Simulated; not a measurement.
The following input was run with an electronic-structure code.

```yaml
crystal:
  lattice:
    - [5.2581368882, 0.0, 0.0]
    - [0.0, 5.2581368882, 0.0]
    - [0.0, 0.0, 5.2581368882]
  atoms:
    - { symbol: Sr, position: [0.0, 0.5, 0.5] }
    - { symbol: Sr, position: [0.5, 0.5, 0.0] }
    - { symbol: Sr, position: [0.5, 0.0, 0.5] }
    - { symbol: Sb, position: [0.0, 0.0, 0.0] }
    - { symbol: "N", position: [0.5, 0.5, 0.5] }
basis:
  ecutwfc: 420
kpoints:
  mp_grid: { grid: [8, 8, 8] }
hamiltonian:
  xc: pbe
scf:
  occupations: { method: gaussian, width: 0.01 }
output:
  forces: true
  stress: true
  eigenvalues: true
```

Launched with
```bash
dft run input.yaml --threads 1 --pin off --max-ram 2560MiB --backend cpu --events-out ev --progress --plain --runs-dir out
```

These are results of DFT PBE, scalar-relativistic, plane waves, PAW, not measurements.

From the run's log, abridged (final results; tables in files aren't shown):

```
SCF 1 converged in 7 iterations: F = -17505.766934 eV  dr2 = 9.18e-8
SCF converged after 7 iterations
Free energy (F): -17505.766934 eV
Harris-Foulkes:  -17505.766934 eV  (|F-HF|=4.89e-8)
Internal energy: -17505.766934 eV  (E = F + TS)
E sigma→0 (E₀):  -17505.766934 eV
Fermi energy:    8.268705 eV
--- Per-component energies (eV) ---
  E_band       = -450.471638
  E_kinetic    = 1070.800271
  E_local      = -3855.867729  (includes V_loc(G=0)·N_el)
  E_nonlocal   = 1014.378457
  E_hartree    = 1308.652551
  E_xc         = -719.154960
  E_vxc        = -659.710678  (∫ρ·V_xc dr)
  E_paw        = -12787.243347  (= ΣΔE_a)
  E_vpaw       = -637.381093  (= ΣTr[D̂ρ^β])
  E_aug_tail   = 0.000085  (compensation charges beyond the density's cutoff)
  E_ewald      = -3537.332263
  E_smearing   =  0.000000  (= −TS)
--- Forces (eV/Å), atoms counted from 1 ---
  atom   1  Sr     0.00000000     0.00000000     0.00000000
  atom   2  Sr     0.00000000     0.00000000     0.00000000
  atom   3  Sr     0.00000000     0.00000000     0.00000000
  atom   4  Sb     0.00000000     0.00000000     0.00000000
  atom   5  N      0.00000000     0.00000000     0.00000000
--- Stress (GPa, compression-positive) ---
       -1.271694       0.000000       0.000000
        0.000000      -1.271694       0.000000
        0.000000       0.000000      -1.271694
  P = ⅓ Tr σ = -1.2717 GPa (-12.717 kbar)
--- Band table (eV; the first three rows and the last of 35) ---
  k-point 0: bands = ["-27.0095", "-26.9200", "-26.9200", "-19.8481", "-19.8481", "-19.8481", "-19.8454", "-19.8454", "-9.3081", "-9.3081", "-9.3081", "-9.0707", "-9.0707", "-9.0707", "-8.7057", "-8.7057", "-8.7057", "-3.6772", "-0.4720", "7.1372", "7.1372", "7.1372", "8.0969", "8.0969", "8.0969", "8.4404", "8.4404", "8.9619", "9.5262", "9.5262"]
  k-point 1: bands = ["-27.0064", "-26.9230", "-26.9200", "-19.8482", "-19.8482", "-19.8481", "-19.8454", "-19.8453", "-9.2986", "-9.2974", "-9.2974", "-9.0745", "-9.0745", "-9.0726", "-8.7389", "-8.7132", "-8.7132", "-3.6159", "-0.4350", "6.6760", "7.0982", "7.0982", "7.6784", "7.9489", "7.9489", "8.5607", "8.7368", "9.5794", "9.5860", "9.8318"]
  k-point 2: bands = ["-26.9980", "-26.9313", "-26.9199", "-19.8482", "-19.8482", "-19.8481", "-19.8454", "-19.8452", "-9.2698", "-9.2680", "-9.2680", "-9.0865", "-9.0865", "-9.0770", "-8.8237", "-8.7319", "-8.7319", "-3.4660", "-0.3419", "5.9645", "7.0001", "7.0001", "7.1020", "7.7208", "7.7208", "8.8976", "9.1589", "9.7568", "10.5157", "10.5157"]
  k-point 34: bands = ["-26.9489", "-26.9489", "-26.9489", "-19.8481", "-19.8481", "-19.8481", "-19.8450", "-19.8450", "-9.6031", "-9.3500", "-9.3500", "-9.3500", "-8.9073", "-8.9073", "-8.9073", "-8.5890", "-8.5890", "-2.5325", "-0.1773", "5.8641", "5.8641", "5.8641", "6.5345", "6.5345", "6.5345", "9.9701", "9.9701", "9.9701", "11.3133", "11.6026"]
```

The calculation finished and met its thresholds.

It took 10 s on 1 thread of Arm Neoverse V2 (shared host), peak memory 0.42 GiB.